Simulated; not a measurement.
# TaSe2 (P-3m1): notebook

The runs below take TaSe2 through single point, with PBE.

Program: an electronic-structure code. These are calculated values, not measurements. Logs are shortened: lines on timing, memory, paths and dates and some standing lists are left out, and cuts for length are marked.

### 1 Starting point

It takes space group P-3m1 (No. 164, trigonal). The conventional cell has a = 3.510 Å, b = 3.510 Å, c = 6.600 Å, α = 90.00°, β = 90.00°, γ = 120.00°. Ta (site symmetry -3m) has 6 Se at 2.60 Å as nearest neighbours. Around Se (site symmetry 3m) lie 3 Ta at 2.60 Å.

The cell is a database's computed one.

### 2 Single point, PBE

Input file input.yaml:

```yaml
crystal:
  lattice:
    - [3.5098476785, 0.0, 0.0]
    - [-1.7549238393, 3.039617253, 0.0]
    - [0.0, 0.0, 6.59959885]
  atoms:
    - { symbol: Ta, position: [0.0, 0.0, 0.0] }
    - { symbol: Se, position: [0.3333333333, 0.6666666667, 0.24660727] }
    - { symbol: Se, position: [0.6666666667, 0.3333333333, 0.75339273] }
hamiltonian:
  xc: pbe
  pseudopotentials: { kind: paw }
kpoints:
  mp_grid: { grid: [9, 9, 4] }
scf:
  occupations: { method: gaussian, width: 0.024 }
output:
  forces: true
  stress: true
  eigenvalues: true
  write_density: true
  write_potential: true
  elf: true
  volumetric_format: npy
```

Potentials or basis: built-in PAW.

Command:

```sh
$ dft run input.yaml --threads 2 --pin off --max-ram 5632MiB --backend cpu --events-out ev --progress --plain --runs-dir out
```

The program printed:

```text
Warning: RAYON_NUM_THREADS=2 ignored (pool sized by the plan → 2); use --threads N
Engine: dft, x86_64-unknown-linux-gnu
Pseudopotentials: kind: paw
Pseudopotential: Ta, paw, valence charge 13, recommended cutoff 420 eV (normal), Ta.paw
Pseudopotential: Se, paw, valence charge 16, recommended cutoff 420 eV (normal), Se.paw
Functional definition: PBE
  parameter kappa = 0.804
  parameter beta = 0.06672455060314922
  exchange = pbe_x(kappa = kappa, mu = beta*pi^2/3)
  correlation = pbe_c(beta = beta)
Crystal: 3 atoms, lattice volume = 70.408 Å³
Basis set: ecut = 420 eV, 1349 PW (Γ), exchange–correlation on 48×48×90 points (8 copies of the dense FFT grid, shifted against one another)
Bands: 27, of which v1, the nominal top of the filled ones, is band 23 counted from 1 (22 counted from 0)
Symmetry: 12 space group operations
Space group: P-3m1 (ITA 164), of the structure as read, at distance tolerance 4.1e-5 Å
k-points: 43 of 324
Non-local potential: Ta, projectors of the file, l = 0: 3, l = 1: 2, l = 2: 2, l = 3: 1
Non-local potential: Se, projectors of the file, l = 0: 2, l = 1: 2, l = 2: 3, l = 3: 1
PAW form: soft (Blöchl's): semilocal exchange-correlation on the pseudo side does not see the compensation charge
PAW one-centre angular grid: Ta, 590 points (default); XC on 64 Gauss nodes
PAW one-centre angular grid: Se, 590 points (default); XC on 64 Gauss nodes
Initial density: superposition of atomic densities (neutral atoms: chi_scale 0, normalization atom), corrected by the library's trained network
Initial wavefunctions: pseudopotential atomic-orbital guess
Functional: x = pbe(κ = 0.804, μ = 0.2195149727645171), c = pbe(β = 0.06672455060314922)
SCF iter   1: F=—  HF=-20872.781438 eV  |F-HF|=—  |Δ(HF+E_count)|=         —  Δρ=2.22e-3  dr2=3.62e-3  ethr=1.77e-3  ⟨swp⟩=6.2  Hψ=4909  notcnv=0
preconditioner: auto → LDOS  [metal: Δε(μ)=0.020 eV  Ē_g=8.246 eV  σ=0.024 eV  W_gap=0.44  n_scr=22 (ndim 8)  ℏωp=18.2 eV  f_vac=0.097  D(μ)=4.24/eV (n_scr^D=36)  β→1.0]
SCF iter   2: F=—  HF=-20872.781866 eV  |F-HF|=—  |Δ(HF+E_count)|=   4.28e-4  Δρ=7.46e-4  dr2=2.30e-4  ethr=8.04e-6  ⟨swp⟩=2.0  Hψ=2593  notcnv=0  defer=18
SCF iter   3: F=—  HF=-20872.781880 eV  |F-HF|=—  |Δ(HF+E_count)|=   1.42e-5  Δρ=2.16e-4  dr2=6.81e-5  ethr=5.12e-7  ⟨swp⟩=2.0  Hψ=2113  notcnv=0  defer=18
SCF iter   4: F=—  HF=-20872.781867 eV  |F-HF|=—  |Δ(HF+E_count)|=   1.27e-5  Δρ=1.01e-4  dr2=1.50e-5  ethr=1.51e-7  ⟨swp⟩=1.2  Hψ=1150  notcnv=0  defer=18
SCF iter   5: F=—  HF=-20872.781866 eV  |F-HF|=—  |Δ(HF+E_count)|=   9.87e-7  Δρ=3.99e-5  dr2=3.07e-6  ethr=3.33e-8  ⟨swp⟩=2.3  Hψ=2084  notcnv=0  defer=18
SCF iter   6: F=—  HF=-20872.781865 eV  |F-HF|=—  |Δ(HF+E_count)|=   8.70e-7  Δρ=1.06e-5  dr2=1.90e-7  ethr=6.82e-9  ⟨swp⟩=2.0  Hψ=2057  notcnv=0  defer=18
SCF iter   7: F=-20872.781865 eV  HF=-20872.781865 eV  |F-HF|=2.16e-9  |Δ(HF+E_count)|=   1.22e-8  Δρ=2.94e-6  dr2=7.31e-9  ethr=2.22e-10  ⟨swp⟩=9.4  Hψ=7044  notcnv=0
SCF 1 converged in 7 iterations: F = -20872.781865 eV  dr2 = 7.31e-9
SCF converged after 7 iterations
Free energy (F): -20872.781865 eV
Harris-Foulkes:  -20872.781865 eV  (|F-HF|=2.16e-9)
Internal energy: -20872.780651 eV  (E = F + TS)
E sigma→0 (E₀):  -20872.781258 eV
Entropy (-TS):   -0.001214 eV (-0.405 meV/atom)
Fermi energy:    10.710463 eV
--- Per-component energies (eV) ---
  E_band       = -919.560810
  E_kinetic    = 602.813019
  E_local      = -5997.623187  (includes V_loc(G=0)·N_el)
  E_nonlocal   = -1177.450049
  E_hartree    = 2864.182401
  E_xc         = -427.285130
  E_vxc        = -400.933451  (∫ρ·V_xc dr)
  E_paw        = -12218.929721  (= ΣΔE_a)
  E_vpaw       = 325.269267  (= ΣTr[D̂ρ^β])
  E_aug_tail   = -0.000995  (compensation charges beyond the density's cutoff)
  E_ewald      = -4518.486989
  E_smearing   = -0.001214  (= −TS)
  E_closure    = 0.000000  (closes the sum)
  Σ components = -20872.781865   (vs F -20872.781865, Δ=0.00e0)
--- Forces (eV/Å), atoms counted from 1 ---
  atom   1  Ta     0.00000000     0.00000000     0.00000000
  atom   2  Se     0.00000000     0.00000000     0.31118892
  atom   3  Se    -0.00000000    -0.00000000    -0.31118892
  max |Σ_I F_I| component: 5.55e-17 eV/Å
--- Stress (GPa, compression-positive) ---
        0.520686      -0.000000       0.000000
       -0.000000       0.520686       0.000000
        0.000000       0.000000       2.687083
  P = ⅓ Tr σ = 1.2428 GPa (12.428 kbar)
--- Band table (eV; the first three rows and the last of 43) ---
  k-point 0: bands = ["-58.0990", "-37.0637", "-37.0637", "-37.0633", "-37.0633", "-37.0537", "-37.0537", "-37.0534", "-37.0534", "-37.0479", "-37.0475", "-24.5631", "-24.5631", "-24.5240", "-3.9360", "-2.5787", "4.3767", "7.4880", "7.4880", "9.4021", "10.5817", "10.5817", "10.6792", "10.8719", "10.8719", "14.5985", "14.5985"]
  k-point 1: bands = ["-58.0990", "-37.0637", "-37.0637", "-37.0633", "-37.0633", "-37.0537", "-37.0537", "-37.0534", "-37.0534", "-37.0478", "-37.0475", "-24.5632", "-24.5632", "-24.5240", "-3.8640", "-2.7012", "4.7302", "7.4974", "7.4974", "8.4008", "10.5355", "10.5355", "10.8671", "10.8671", "11.1896", "14.7087", "14.7087"]
  k-point 2: bands = ["-58.0990", "-37.0638", "-37.0638", "-37.0632", "-37.0632", "-37.0537", "-37.0537", "-37.0534", "-37.0534", "-37.0478", "-37.0476", "-24.5632", "-24.5632", "-24.5240", "-3.7757", "-2.8381", "5.2148", "7.5070", "7.5070", "7.5470", "10.4906", "10.4906", "10.8622", "10.8622", "11.4210", "14.8216", "14.8216"]
  k-point 42: bands = ["-58.0919", "-37.0634", "-37.0626", "-37.0626", "-37.0621", "-37.0539", "-37.0539", "-37.0535", "-37.0535", "-37.0466", "-37.0466", "-24.6838", "-24.6838", "-24.4819", "-2.1315", "-2.1315", "5.6386", "5.8191", "5.8191", "7.2516", "7.4875", "7.4875", "11.9754", "11.9785", "11.9785", "15.1764", "15.1764"]
```

It took 4.5 s on 2 threads of Intel Xeon at 2.70GHz, shared host; peak memory 0.41 GiB.

Results:

* Free energy: -20872.7819 eV
* Pressure: 1.2 GPa
* Largest force: 0.311 eV/Å
* Band gap on the k mesh: none (metal or under the smearing width)

Forces on the atoms (eV/Å):
```
Ta   0.000  0.000  0.000
Se   0.000  0.000  0.311
Se   0.000  0.000 -0.311
```

Stress tensor (GPa, compression positive):
```
0.52 0.00 0.00
0.00 0.52 0.00
0.00 0.00 2.69
```

Levels at points of the mesh, in eV from the Fermi level:
| k point | band 20 | band 21 | band 22 | band 23 | band 24 | band 25 | band 26 | band 27 |
| --- | --- | --- | --- | --- | --- | --- | --- | --- |
| (0.00, 0.00, 0.00) | -1.31 | -0.13 | -0.13 | -0.03 | 0.16 | 0.16 | 3.89 | 3.89 |
| (0.00, 0.00, -0.50) | -3.16 | -0.22 | -0.22 | 0.15 | 0.15 | 0.71 | 4.11 | 4.11 |

Caveat: this functional lacks dispersion, which binds the layers, so the pressure and a relaxed spacing across them are unreliable. Spin-orbit coupling is left out, which matters for the levels of Ta.

### 3 Single point, PBE

Changes to input.yaml since step 2:

```diff
@@ -15,3 +15,3 @@
 scf:
-  occupations: { method: gaussian, width: 0.024 }
+  occupations: { method: gaussian, width: 0.025 }
 output:
```

Potentials or basis: built-in PAW.

Command:

```sh
$ dft run input.yaml --threads 2 --pin off --max-ram 5632MiB --backend cpu --events-out ev --progress --plain --runs-dir out
```

Wall time 3.9 s (2 threads of Intel Xeon at 2.70GHz, shared host); peak memory 0.41 GiB.

Results (log left out):

```yaml
Free_energy: -20872.7819 eV
Pressure: 1.2 GPa
Largest_force: 0.311 eV/Å
Band_gap_on_the_k_mesh: none (metal or under the smearing width)
```

Forces on the atoms (eV/Å):
```
Ta   0.000  0.000  0.000
Se   0.000  0.000  0.311
Se   0.000  0.000 -0.311
```

Stress tensor (GPa, compression positive):
```
0.52 0.00 0.00
0.00 0.52 0.00
0.00 0.00 2.69
```

Levels at points of the mesh, in eV from the Fermi level:
```csv
k point,band 21,band 22,band 23,band 24,band 25,band 26
"(0.00, 0.00, 0.00)",-0.13,-0.13,-0.03,0.16,0.16,3.89
"(0.00, 0.00, -0.50)",-0.22,-0.22,0.15,0.15,0.71,4.11
```

Caveat: this functional lacks dispersion, which binds the layers, so the pressure and a relaxed spacing across them are unreliable.

### 4 Single point, PBE

Changes to input.yaml since step 3:

```diff
@@ -15,3 +15,3 @@
 scf:
-  occupations: { method: gaussian, width: 0.025 }
+  occupations: { method: gaussian, width: 0.026 }
 output:
@@ -20,5 +20 @@
   eigenvalues: true
-  write_density: true
-  write_potential: true
-  elf: true
-  volumetric_format: npy
```

Potentials or basis: built-in PAW.

Command:

```sh
$ dft run input.yaml --threads 2 --pin off --max-ram 5632MiB --backend cpu --events-out ev --progress --plain --runs-dir out
```

The program printed:

```text
Warning: RAYON_NUM_THREADS=2 ignored (pool sized by the plan → 2); use --threads N
[... 9 set-up lines as earlier in the session ...]
Crystal: 3 atoms, lattice volume = 70.408 Å³
[... 47 lines left out ...]
  atom   2  Se     0.00000000     0.00000000     0.31134072
  atom   3  Se    -0.00000000    -0.00000000    -0.31134072
  max |Σ_I F_I| component: 3.16e-30 eV/Å
--- Stress (GPa, compression-positive) ---
        0.520319      -0.000000       0.000000
       -0.000000       0.520319       0.000000
        0.000000       0.000000       2.688414
  P = ⅓ Tr σ = 1.2430 GPa (12.430 kbar)
--- Band table (eV; the first three rows and the last of 43) ---
  k-point 0: bands = ["-58.0990", "-37.0637", "-37.0637", "-37.0633", "-37.0633", "-37.0538", "-37.0538", "-37.0534", "-37.0534", "-37.0479", "-37.0475", "-24.5631", "-24.5631", "-24.5240", "-3.9360", "-2.5787", "4.3767", "7.4880", "7.4880", "9.4021", "10.5817", "10.5817", "10.6792", "10.8719", "10.8719", "14.5985", "14.5985"]
  k-point 1: bands = ["-58.0990", "-37.0638", "-37.0638", "-37.0633", "-37.0633", "-37.0537", "-37.0537", "-37.0534", "-37.0534", "-37.0479", "-37.0476", "-24.5632", "-24.5632", "-24.5240", "-3.8640", "-2.7012", "4.7302", "7.4974", "7.4974", "8.4008", "10.5355", "10.5355", "10.8671", "10.8671", "11.1896", "14.7086", "14.7086"]
  k-point 2: bands = ["-58.0990", "-37.0638", "-37.0638", "-37.0632", "-37.0632", "-37.0537", "-37.0537", "-37.0534", "-37.0534", "-37.0478", "-37.0476", "-24.5632", "-24.5632", "-24.5240", "-3.7757", "-2.8381", "5.2148", "7.5069", "7.5069", "7.5470", "10.4906", "10.4906", "10.8621", "10.8621", "11.4210", "14.8216", "14.8216"]
  k-point 42: bands = ["-58.0919", "-37.0635", "-37.0626", "-37.0626", "-37.0622", "-37.0539", "-37.0539", "-37.0535", "-37.0535", "-37.0466", "-37.0466", "-24.6839", "-24.6839", "-24.4819", "-2.1316", "-2.1316", "5.6386", "5.8191", "5.8191", "7.2516", "7.4875", "7.4875", "11.9754", "11.9784", "11.9784", "15.1763", "15.1763"]
```

It took 3.3 s on 2 threads of Intel Xeon at 2.70GHz, shared host; peak memory 0.41 GiB.

Results:

| Quantity | Value |
| --- | --- |
| Free energy | -20872.7820 eV |
| Pressure | 1.2 GPa |
| Largest force | 0.311 eV/Å |
| Band gap on the k mesh | none (metal or under the smearing width) |

Forces in eV/Å, atoms in the order of the input:
```
Ta   0.000  0.000  0.000
Se   0.000  0.000  0.311
Se   0.000  0.000 -0.311
```

Caveat: this functional lacks dispersion, which binds the layers, so the pressure and a relaxed spacing across them are unreliable. The run has no spin-orbit coupling, so splittings on Ta are missing.

### 5 The runs side by side

```csv
smearing,gap on the mesh (eV),pressure (GPa),largest force (eV/Å)
gaussian 0.024 eV,none,1.2,0.31
gaussian 0.025 eV,none,1.2,0.31
gaussian 0.026 eV,none,1.2,0.31
```

Alike in all rows: task single point; level PBE; potentials or basis built-in PAW; no spin polarisation; cell as given; k mesh 9 × 9 × 4; cutoff (eV) 420.

Every run on the cell as given and a fine mesh finds a metal.

Caveats: this functional lacks dispersion, which binds the layers, so the pressure and a relaxed spacing across them are unreliable.

Total energies depend on the potentials used, so only differences within one code and one set of settings carry meaning.
